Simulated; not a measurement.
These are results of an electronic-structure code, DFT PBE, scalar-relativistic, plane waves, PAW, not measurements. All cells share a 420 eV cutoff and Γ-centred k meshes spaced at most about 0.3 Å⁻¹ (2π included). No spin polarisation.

All energies are static (0 K, no zero-point motion).

Question: Which of these relaxed structures of NaCl is the lowest in energy?
A.

```
CELL_PARAMETERS angstrom
-1.85083 1.85083 6.82580
1.85083 -1.85083 6.82580
1.85083 1.85083 -6.82580
ATOMIC_POSITIONS crystal
Na 0.04330 0.04330 0.00000
Na 0.79330 0.29330 0.50000
Cl 0.45670 0.45670 0.00000
Cl 0.20670 0.70670 0.50000
```

B.

```
CELL_PARAMETERS angstrom
5.51668 0.00000 0.00000
0.00000 5.51668 0.00000
0.00000 0.00000 5.51668
ATOMIC_POSITIONS crystal
Na 0.00000 0.50000 0.00000
Na 0.00000 0.00000 0.50000
Na 0.50000 0.00000 0.00000
Cl 0.50000 0.00000 0.50000
Cl 0.50000 0.50000 0.00000
Cl 0.00000 0.50000 0.50000
```

Answer: A. The other, B, lies 253 meV/atom higher. Forms: A I4_1md; B Pm-3m. Counting Cl atoms around Na (those within 1.25 times the shortest such distance or 1.15 times the sum of covalent radii): A has Na 6; B has Na 4. Both come from invented guesses. Shaken at random and relaxed again, A came back. The lowest form computed isn't among them: it has the rock salt type, space group Fm-3m (No. 225), 23.1 Å³/atom, is reached from a measured cell (COD) and lies 81 meV/atom below the best shown.

Cells without such a test can be saddle points. Some types were kept out of the candidates beforehand, so the set may lack a known form.
